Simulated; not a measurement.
## ScGa₃: enthalpy against pressure

ScGa₃, Pm-3m, a = 4.075 Å. The structure is a COD entry; whether it is the stable form wasn't checked. The program: r2SCAN, PAW, 500 eV, Γ-centred 10×10×10 mesh on 4 atoms, Gaussian smearing 0.10 eV; no spin polarisation. Cell and atoms are relaxed at each pressure, and no other structure is tried, so the rows at high pressure may lie past a change of phase. y is the enthalpy over the state at zero pressure; there V0 = 16.922 Å³/atom. The pressures are the targets, met within 0.05 GPa.

| P (GPa) | y (eV/atom) |
| --- | --- |
| -3.0 | -0.3226 |
| 0.0 | 0.0000 |
| 3.0 | 0.3115 |
| 8.0 | 0.8098 |
| 15.0 | 1.4709 |
| 30.0 | ? |
| 60.0 | 5.1751 |

Task: Fit y = c1 P + c2 P² + c3 P³ to the other rows, say what c1 and c2 mean, and predict the missing value.

Result: Least squares on the rows shown. y = 0.10555 P − 0.00056050 P² + 3.9808×10⁻⁶ P³. Since dH/dP = V, c1 is V0: 0.10555 eV/GPa × 160.2 = 16.909 Å³ against 16.922; c2 = −V0/(2B0) gives B0 = 94 GPa, where a Birch–Murnaghan fit to the volumes of the same runs (not shown) gives 83 GPa: a cubic over this range folds the higher terms into c2. Above P = −c2/(3 c3) = 47 GPa the cubic's slope, the volume, would rise with pressure, so the form fails there. At P = 30.0 the fit asked for gives 2.7695 eV/atom. The run gave 2.7913 eV/atom, so the fit is 0.0218 eV/atom too low, 0.4 % of the span of the series, against an rms of 0.0005 eV/atom on the fitted rows. With a term in P⁴ added, a fit to the same known rows predicts 2.7894 eV/atom, so most of the miss is curvature that the known rows already hold.

The mesh isn't the same in all rows (10×10×10, 12×12×12).

Cost: 7 of the runs behind this (inputs of 4 atoms) needed 41 s to 2.5 min of wall time each (median 62 s), on one thread of Arm Neoverse V2 or Intel Xeon at 2.5 GHz (Skylake/Cascade Lake). For example: r2SCAN cell relaxation, 2.5 min. Launch command: `dft run input.yaml --threads 1 --pin off --max-ram 2560MiB --backend cpu --events-out ev --progress --plain --runs-dir out`. The hosts were shared with other jobs. The program was a development build.
